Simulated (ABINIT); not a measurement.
The system is TaC.

```xyz
2
Lattice="0.0000 2.2230 2.2230 2.2230 0.0000 2.2230 2.2230 2.2230 0.0000" Properties=species:S:1:pos:R:3 pbc="T T T"
Ta    0.0000    0.0000    0.0000
C     2.2230    2.2230    2.2230
```

Base run:

* Program: ABINIT 10.8.3 (patched build)
* Functional: BP86
* Potentials or basis: JTH PAW PBE v2.0
* Cutoff: 544 eV
* k mesh: 10 × 10 × 10
* Occupations: fermi-dirac, width 0.05 eV
* Spin: spin-orbit coupling, no magnetisation

Its results: band gap on the k mesh none (metal or under the smearing width); pressure 8.2 GPa.

**Question.** After a change of settings the same cell gave: band gap on the k mesh none (metal or under the smearing width); pressure 16.4 GPa. Which change was it?
A. functional from BP86 to RPBE; spin from spin-orbit coupling, no magnetisation to no spin polarisation
B. functional from BP86 to AM05
C. functional from BP86 to HCTH407; spin from spin-orbit coupling, no magnetisation to no spin polarisation
D. functional from BP86 to rPW86PBE

**Answer.** D.

Caveats: the PAW data sets were made with another functional, which shifts forces and pressure a little (some runs); so large a pressure means that the cell lies far from this level's equilibrium, or that cutoff or potentials fall short (some runs); the potentials were made for another functional, which shifts forces and pressure (some runs).

Cost: 7 timed runs behind this (inputs of 2 atoms) took 42 s to 3.5 min of wall time each (median 2.7 min), on one thread of Arm Neoverse V1. Among them: RPBE band structure, 42 s; AM05 band structure with spin-orbit coupling, 2.5 min; RPBE band structure with spin-orbit coupling, 2.7 min; BP86 band structure with spin-orbit coupling, 3.5 min. Each time covers all that its run computed. The hosts were shared with other jobs.
